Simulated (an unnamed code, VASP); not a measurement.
## One calculation of Si, two programs

```
CELL_PARAMETERS angstrom
0.00000 1.67000 1.67000
1.67000 0.00000 1.67000
1.67000 1.67000 0.00000
ATOMIC_POSITIONS crystal
Si 0.00000 0.00000 0.00000
```

This isn't the form of Si at room conditions, which is diamond.

Alike in both runs: task relaxation of cell and atoms; functional RPBE; k mesh 17 × 17 × 17; occupations fermi-dirac, width 0.15 eV; no spin polarisation.

|  | VASP | unnamed code |
| --- | --- | --- |
| version | VASP 6.6.1 | unnamed code |
| potentials or method | VASP PAW PBE potentials, release 64 (Si) | plane waves, PAW |
| plane-wave cutoff (eV) | 600 | 450 |
| valence electrons in the cell | 4 | 4 |

```tsv
	VASP	unnamed code	unnamed code less VASP
relaxed volume (Å³/atom)	14.61	14.69	+0.085
relaxed cell length with the largest relative difference (Å)	2.744	2.749	+0.0053
energy change over the relaxation (meV/atom)	-1067	-1103	-36.1
```

Caveats: the volume moved by over 15 % (VASP); the PAW data sets were made with another functional, which shifts forces and pressure a little (VASP); the volume moved by +57 % from the deposited cell, more than functionals usually miss. Zero-point motion and thermal expansion aren't in these numbers. RPBE and its kin give volumes clearly too large for solids.
